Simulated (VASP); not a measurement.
# Mg3Sb2 (P-3m1) in VASP: further runs

The runs below take Mg3Sb2 through relaxation of cell and atoms, with PBEsol+D4, PBEsol+rVV10.

Program: VASP 6.6.1. These are calculated values, not measurements. Logs are shortened: lines on timing, memory, paths and dates and some standing lists are left out, and cuts for length are marked.

## Step 1: The structure

Symmetry: P-3m1, No. 164, trigonal system. Conventional cell: a = 4.582 Å, b = 4.582 Å, c = 7.244 Å, α = 90.00°, β = 90.00°, γ = 120.00°. Sb (site symmetry 3m) has 7 Mg at 2.82 to 3.15 Å as nearest neighbours. Around Mg (site symmetry -3m) lie 6 Sb at 3.15 Å. Mg (site symmetry 3m) has 4 Sb at 2.82 to 2.86 Å as nearest neighbours.

## Step 2: Relaxation of cell and atoms, PBEsol+D4

INCAR

```
SYSTEM = Mg3Sb2
ALGO     = Normal         ! electronic algorithm
EDIFF    = 1E-6           ! SCF threshold, eV
EDIFFG   = -0.02          ! ionic threshold
ENCUT    = 600            ! plane-wave cutoff, eV
GGA      = PS             ! functional
IBRION   = 2              ! ionic algorithm
ISIF     = 3              ! what is computed and relaxed
ISMEAR   = -1             ! smearing method
IVDW     = 13             ! dispersion correction
LASPH    = .TRUE.         ! aspherical terms in the spheres
LCHARG   = .FALSE.        ! write CHGCAR
LREAL    = .FALSE.        ! projectors in reciprocal space
LWAVE    = .FALSE.        ! write WAVECAR
NELM     = 100            ! most SCF steps
NSW      = 60             ! ionic steps
PREC     = Accurate       ! precision mode
SIGMA    = 0.05           ! smearing width, eV
```

KPOINTS

```
k-points
0
G
  7 7 4
  0 0 0
```

POSCAR

```
Mg3Sb2
1.0
    4.5820000000      0.0000000000      0.0000000000
   -2.2910000000      3.9681284001      0.0000000000
    0.0000000000      0.0000000000      7.2440000000
Sb Mg
2 3
Direct
    0.6666666667      0.3333333333      0.7650000000
    0.3333333333      0.6666666667      0.2350000000
    0.0000000000      0.0000000000      0.0000000000
    0.6666666667      0.3333333333      0.3700000000
    0.3333333333      0.6666666667      0.6300000000
```

Potentials or basis: VASP PAW PBE potentials, release 64 (Sb, Mg).

Command:

```bash
> cat potpaw_PBE.64/Sb/POTCAR potpaw_PBE.64/Mg/POTCAR > POTCAR
> mpirun -np 1 vasp_std > vasp.out
```

OUTCAR:

```text
SYSTEM = Mg3Sb2
   EDIFF = 1E-6
   EDIFFG = -0.02
   ENCUT = 600
   GGA = PS
   IBRION = 2
   ISIF = 3
   ISMEAR = -1
   IVDW = 13
   LASPH = .TRUE.
   LREAL = .FALSE.
   NELM = 100
   NSW = 60
   PREC = Accurate

 ion  position               nearest neighbor table
   1  0.667  0.333  0.765-   5 2.82   5 2.82   5 2.82   4 2.86   3 3.15   3 3.15   3 3.15
   2  0.333  0.667  0.235-   4 2.82   4 2.82   4 2.82   5 2.86   3 3.15   3 3.15   3 3.15
   3  0.000  0.000  0.000-   1 3.15   2 3.15   2 3.15   1 3.15   1 3.15   2 3.15
   4  0.667  0.333  0.370-   2 2.82   2 2.82   2 2.82   1 2.86   5 3.25   5 3.25   5 3.25
   5  0.333  0.667  0.630-   1 2.82   1 2.82   1 2.82   2 2.86   4 3.25   4 3.25   4 3.25

  LATTYP: Found a hexagonal cell.
 ALAT       =     4.5820000000
 C/A-ratio  =     1.5809690092

  Lattice vectors:

 A1 = (   4.5820000000,   0.0000000000,   0.0000000000)
 A2 = (  -2.2910000000,   3.9681284001,   0.0000000000)
 A3 = (   0.0000000000,   0.0000000000,   7.2440000000)

Analysis of symmetry for initial positions (statically):
=====================================================================
 Subroutine PRICEL returns:
 Original cell was already a primitive cell.

 Routine SETGRP: Setting up the symmetry group for a
 hexagonal supercell.

 Subroutine GETGRP returns: Found 12 space group operations
 (whereof 12 operations were pure point group operations)
 out of a pool of 24 trial point group operations.

The static configuration has the point symmetry D_3d.

Analysis of symmetry for dynamics (positions and initial velocities):
=====================================================================
 Subroutine PRICEL returns:
 Original cell was already a primitive cell.

 Routine SETGRP: Setting up the symmetry group for a
 hexagonal supercell.

 Subroutine GETGRP returns: Found 12 space group operations
 (whereof 12 operations were pure point group operations)
 out of a pool of 24 trial point group operations.

The dynamic configuration has the point symmetry D_3d.

 Subroutine INISYM returns: Found 12 space group operations
 (whereof 12 operations are pure point group operations),
 and found     1 'primitive' translations

----------------------------------------------------------------------------------------

                                     Primitive cell

  volume of cell :     131.7101

  direct lattice vectors                    reciprocal lattice vectors
     4.582000000  0.000000000  0.000000000     0.218245308  0.126003987  0.000000000
    -2.291000000  3.968128400  0.000000000     0.000000000  0.252007974  0.000000000
     0.000000000  0.000000000  7.244000000     0.000000000  0.000000000  0.138045279

  length of vectors
     4.582000000  4.582000000  7.244000000     0.252007974  0.252007974  0.138045279

  position of ions in fractional coordinates (direct lattice)
     0.666666667  0.333333333  0.765000000
     0.333333333  0.666666667  0.235000000
[... 87 lines left out ...]
   IBRION =      2    ionic relax: 0-MD 1-quasi-New 2-CG
   NFREE  =      1    steps in history (QN), initial steepest desc. (CG)
   ISIF   =      3    stress and relaxation
   ISYM   =      2    0-nonsym 1-usesym 2-fastsym
   POTIM  = 0.5000    time-step for ionic-motion
   TEBEG  =    0.0;   TEEND  =   0.0 temperature during run
   PSTRESS=    0.0 pullay stress
   NELECT =      16.0000    total number of electrons
   NUPDOWN=      -1.0000    fix difference up-down
   EMIN   =  10.00;   EMAX   =-10.00  energy-range for DOS
   EFERMI =   0.00;   METHOD = LEGACY
   ISMEAR =    -1;   SIGMA  =   0.05  broadening in eV -4-tet -1-fermi 0-gaus
   EFERMI_NEDOS =   21; number of points for ismear=-14 and -15
   IALGO  =     38    algorithm
   IMIX   =      4    mixing-type and parameters
     AMIX     =   0.40;   BMIX     =  1.00
     AMIX_MAG =   1.60;   BMIX_MAG =  1.00
  volume/ion in A,a.u.               =      26.34       177.76
  Fermi-wavevector in a.u.,A,eV,Ry     =   0.810790  1.532171  8.944205  0.657381
  Thomas-Fermi vector in A             =   1.920030
   LORBIT       =      0    0 simple, 1 ext, 2 COOP (PROOUT), +10 PAW based schemes
   GGA     = PS    functional components
   LHFCALC =     F    Hartree Fock is set to
   AEXX    =    0.0000 exact exchange contribution
   IVDW    =    13    specifies the selected vdW correction
   LEPSILON=     F    determine dielectric tensor
   LRPA    =     F    only Hartree local field effects (RPA)
 conjugate gradient relaxation of ions
 non-spin polarized calculation
  energy-cutoff  :      600.00
  volume of cell :      131.71
 maximum number of plane-waves:      4408
 NGX is ok and might be reduce to    40
   NGX = 19   NGY = 19   NGZ = 29

--------------------------------------- Ionic step        1  -------------------------------------------

 number of electron      16.0000000 magnetization

 Free energy of the ion-electron system (eV)
  ---------------------------------------------------
  ext. energy  EPLUGINS =         0.00000000
  ---------------------------------------------------
  free energy    TOTEN  =       -16.11366207 eV

  energy without entropy =      -16.11317847  energy(sigma->0) =      -16.11342027

------------------------ aborting loop because EDIFF is reached ----------------------------------------

  DFT-D4 for vdW energy calculation

  Edisp (eV):   -0.82400
[... 249 lines left out ...]
--------------------------------------- Ionic step        7  -------------------------------------------

 number of electron      16.0000000 magnetization

 Free energy of the ion-electron system (eV)
  ---------------------------------------------------
  ext. energy  EPLUGINS =         0.00000000
  ---------------------------------------------------
  free energy    TOTEN  =       -16.14905055 eV

  energy without entropy =      -16.14782445  energy(sigma->0) =      -16.14843750

 E-fermi :   4.7863     XC(G=0):  -9.0269

 val. band max:        4.7506761627   @ k =   0.0000   0.0000   0.0000
 cond. band min:       4.9310489392   @ k =   0.0000   0.4286   0.2500
 fundamental gap:      0.1803727765
 Fermi energy:         4.7862967409

 k-point     1 :       0.0000    0.0000    0.0000
  band No.  band energies     occupation
      1      -5.8361      2.00000
      2      -4.4711      2.00000
      3      -0.4088      2.00000
      4       3.5302      2.00000
      5       3.5302      2.00000
      6       4.2779      1.99992
      7       4.2779      1.99992
      8       4.7507      1.34187
      9       5.9052      0.00000
     10       5.9327      0.00000
     11       7.7244      0.00000
     12       7.7244      0.00000
[... 331 lines left out ...]
 k-point    24 :       0.4286   -0.0000    0.5000
  band No.  band energies     occupation
      1      -4.5343      2.00000
      2      -4.4214      2.00000
      3      -0.2867      2.00000
      4       0.0574      2.00000
      5       2.7448      2.00000
      6       2.9164      2.00000
      7       3.0492      2.00000
      8       3.0764      2.00000
      9       5.2151      0.00038
     10       6.0152      0.00000
     11       6.5769      0.00000
     12       6.9583      0.00000

 [... further k-points ...]

------------------------ aborting loop because EDIFF is reached ----------------------------------------

  DFT-D4 for vdW energy calculation

  Edisp (eV):   -0.85687
[... 28 lines left out ...]
  FREE ENERGIE OF THE ION-ELECTRON SYSTEM (eV)
  ---------------------------------------------------
  free  energy   TOTEN  =       -17.0059219347 eV

  energy  without entropy=      -17.0046958333  energy(sigma->0) =      -17.00530888

 reached required accuracy - stopping structural energy minimisation
```

CONTCAR:

```text
Mg3Sb2
   1.00000000000000
     4.5251658723135586    0.0000000000000000   -0.0000000000000000
    -2.2625829361567793    3.9189086017231638   -0.0000000000000000
     0.0000000000000000    0.0000000000000000    7.1212543797040180
  Sb              Mg
     2     3
Direct
     0.6666666667000030    0.3333333332999970    0.7772746409083200
     0.3333333332999970    0.6666666667000030    0.2227253590916800
     0.0000000000000000    0.0000000000000000    0.0000000000000000
     0.6666666667000030    0.3333333332999970    0.3675024333960685
     0.3333333332999970    0.6666666667000030    0.6324975666039316

  0.00000000E+00  0.00000000E+00  0.00000000E+00
  0.00000000E+00  0.00000000E+00  0.00000000E+00
  0.00000000E+00  0.00000000E+00  0.00000000E+00
  0.00000000E+00  0.00000000E+00  0.00000000E+00
  0.00000000E+00  0.00000000E+00  0.00000000E+00
```

Run time: 2.8 min. Hardware: 1 thread of Intel Xeon Platinum 8559C (Emerald Rapids), shared host; peak memory 0.34 GiB.

Results:

```
Free energy                            : -17.0059 eV
Relaxed volume                         : 25.26 Å³/atom
Relaxed cell                           : a = 4.525 Å, b = 4.525 Å, c = 7.121 Å, α = 90.00°, β = 90.00°, γ = 120.00°
Space group after relaxing (to 0.05 Å) : P-3m1 (No. 164)
Energy gained by relaxing              : 13.7 meV/atom
Ionic steps                            : 7
Pressure after relaxing                : 0.0 GPa
Largest force after relaxing           : 0.003 eV/Å
Band gap on the k mesh                 : 0.18 eV, indirect (least direct gap 1.15 eV)
Dispersion energy per atom             : -0.171 eV
```

Forces on the atoms (eV/Å):
```
Sb   0.000  0.000  0.000
Sb   0.000  0.000  0.000
Mg   0.000  0.000  0.000
Mg   0.000  0.000  0.003
Mg   0.000  0.000 -0.003
```

The path:
```tsv
step	energy change (eV)	largest force (eV/Å)	pressure (GPa)	volume (Å³)
1	0.0000	0.4696	-1.34	131.71
2	-0.0409	0.3997	-0.04	127.56
3	-0.0454	0.3659	0.63	125.68
4	-0.0621	0.1641	0.25	126.14
5	-0.0665	0.0414	-0.06	126.53
6	-0.0681	0.0132	-0.02	126.35
7	-0.0683	0.0031	0.00	126.29
```

Final structure:
```
Sb Mg
1.0
     4.52517    0.00000    0.00000
    -2.26258    3.91891    0.00000
     0.00000    0.00000    7.12125
Sb Mg
2 3
Direct
  0.66667 0.33333 0.77727
  0.33333 0.66667 0.22273
  0.00000 0.00000 0.00000
  0.66667 0.33333 0.36750
  0.33333 0.66667 0.63250
```

Caveat: the PAW data sets were made with another functional, which shifts forces and pressure a little; spin-orbit coupling is left out, which moves the levels of the heavy elements; an odd mesh through Γ misses points on the zone boundary, where band edges often lie.

## Step 3: Relaxation of cell and atoms, PBEsol+rVV10

INCAR

```
  PREC = Accurate
  ENCUT = 600
  EDIFF = 1E-7
  ISMEAR = -1
  SIGMA = 0.05
  LREAL = F
  LASPH = T
  NELM = 100
  ALGO = Normal
  ISIF = 3
  LWAVE = F
  LCHARG = F
  GGA = PS
  LUSE_VDW = T
  IVDW_NL = 2
  BPARAM = 20.0
  CPARAM = 0.0093
  IBRION = 2
  NSW = 40
  EDIFFG = -0.02
```

KPOINTS

```
regular mesh
0
Gamma
  7 7 4
```

POSCAR is that of step 2.

Potentials or basis: VASP PAW PBE potentials, release 64 (Sb, Mg).

Command:

```bash
> cat potpaw_PBE.64/Sb/POTCAR potpaw_PBE.64/Mg/POTCAR > POTCAR
> mpirun -np 1 vasp_std > vasp.out
```

Wall time 12 min (1 thread of Intel Xeon Platinum 8559C (Emerald Rapids), shared host); peak memory 0.66 GiB.

The run converged. Its results:

- Free energy: -15.8281 eV
- Relaxed volume: 25.71 Å³/atom
- Relaxed cell: a = 4.549 Å, b = 4.549 Å, c = 7.173 Å, α = 90.00°, β = 90.00°, γ = 120.00°
- Space group after relaxing (to 0.05 Å): P-3m1 (No. 164)
- Energy gained by relaxing: 9.7 meV/atom
- Ionic steps: 6
- Pressure after relaxing: 0.0 GPa
- Largest force after relaxing: 0.008 eV/Å
- Band gap on the k mesh: 0.18 eV, indirect (least direct gap 1.09 eV)

Forces in eV/Å, atoms in the order of the input:
```
Sb   0.000  0.000 -0.005
Sb   0.000  0.000  0.005
Mg   0.000  0.000  0.000
Mg   0.000  0.000  0.008
Mg   0.000  0.000 -0.008
```

Stress tensor (GPa, compression positive):
```
 0.02  0.00  0.00
 0.00  0.02  0.00
 0.00  0.00 -0.06
```

Step by step:
```tsv
step	energy change (eV)	largest force (eV/Å)	pressure (GPa)	volume (Å³)
1	0.0000	0.4836	-0.55	131.71
2	-0.0259	0.3508	-0.13	129.99
3	-0.0379	0.1789	0.52	127.76
4	-0.0469	0.0290	-0.06	128.90
5	-0.0473	0.0285	-0.20	129.19
6	-0.0487	0.0078	0.00	128.56
```

Final structure:
```cif
data_structure
_symmetry_space_group_name_H-M 'P 1'
_symmetry_Int_Tables_number 1
_cell_length_a 4.5492
_cell_length_b 4.5492
_cell_length_c 7.1732
_cell_angle_alpha 90.000
_cell_angle_beta 90.000
_cell_angle_gamma 120.000
_cell_volume 128.56
loop_
_atom_site_label
_atom_site_type_symbol
_atom_site_fract_x
_atom_site_fract_y
_atom_site_fract_z
_atom_site_occupancy
Sb1 Sb 0.66667 0.33333 0.77673 1
Sb2 Sb 0.33333 0.66667 0.22327 1
Mg1 Mg 0.00000 0.00000 0.00000 1
Mg2 Mg 0.66667 0.33333 0.36735 1
Mg3 Mg 0.33333 0.66667 0.63265 1
```

Levels at points of the mesh, in eV from the valence-band top:
| k point | band 4 | band 5 | band 6 | band 7 | band 8 | band 9 | band 10 | band 11 | band 12 |
| --- | --- | --- | --- | --- | --- | --- | --- | --- | --- |
| (0.00, 0.00, 0.00) | -1.18 | -1.18 | -0.45 | -0.45 | 0.00 | 1.09 | 1.14 | 2.98 | 2.98 |
| (0.00, 0.00, 0.50) | -3.11 | -0.83 | -0.83 | -0.82 | -0.82 | 1.67 | 1.83 | 2.62 | 2.62 |

Caveat: the PAW data sets were made with another functional, which shifts forces and pressure a little; spin-orbit coupling is left out, which moves the levels of the heavy elements; an odd mesh through Γ misses points on the zone boundary, where band edges often lie.
